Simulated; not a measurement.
# MnAu: a single-point run

Aim: a sound single-point run of MnAu. The structure is shown as the input types it.

Method: DFT, PBE, PAW with the program's default frozen-core files, scalar-relativistic.

## Step 1: The starting structure

Symmetry: P4/mmm, No. 123, tetragonal system. The conventional cell has a = 5.350 Å, b = 5.350 Å, c = 5.554 Å, α = 90.00°, β = 90.00°, γ = 90.00°.

As a file:

```cif
data_structure
_symmetry_space_group_name_H-M 'P4/mmm'
_symmetry_Int_Tables_number 123
_cell_length_a 5.3503
_cell_length_b 5.3503
_cell_length_c 5.5536
_cell_angle_alpha 90.000
_cell_angle_beta 90.000
_cell_angle_gamma 90.000
_cell_volume 158.98
loop_
_atom_site_label
_atom_site_type_symbol
_atom_site_symmetry_multiplicity
_atom_site_Wyckoff_symbol
_atom_site_fract_x
_atom_site_fract_y
_atom_site_fract_z
_atom_site_occupancy
Mn1 Mn 1 d 0.50000 0.50000 0.50000 1
Au1 Au 1 a 0.00000 0.00000 0.00000 1
```

## Step 2: Running it

File input.yaml:

```yaml
crystal:
  lattice:
    - [5.3503469, 0.0, 0.0]
    - [0.0, 5.3503469, 0.0]
    - [0.0, 0.0, 5.55360379]
  atoms:
    - { symbol: Mn, position: [0.5, 0.5, 0.5], spin: 4.0 }
    - { symbol: Au, position: [0.0, 0.0, 0.0] }
magnetization:
  spin_polarized: true
kpoints:
  mp_grid: { grid: [10, 10, 10] }
scf:
  occupations: { method: fermi_dirac, width: 0.03 }
  lower_state_search: "off"
  max_iter: 80
hamiltonian:
  xc: pbe
  pseudopotentials: { kind: paw }
output:
  forces: true
  stress: true
  eigenvalues: true
  populations: true
```

Started as:

```
> dft run input.yaml --threads 1 --pin off --max-ram 3072MiB --backend cpu --events-out ev --progress --plain --runs-dir out
```

What happens when this is run?

This run ends as converged. Convergence says nothing about whether the input makes sense.

All or some distances are much too long for bonding. The shortest distance in the input is 4.69 Å, between atoms 1 (Mn) and 2 (Au).

Fix: restore the intended geometry.

Cost: of two timed runs behind this (inputs of 2 atoms), the shorter needed 8.4 s of wall time and the longer 48 s, on one thread of Intel Xeon 6975P-C (Granite Rapids). The hosts were shared, so the times are rough. The program was a development build.
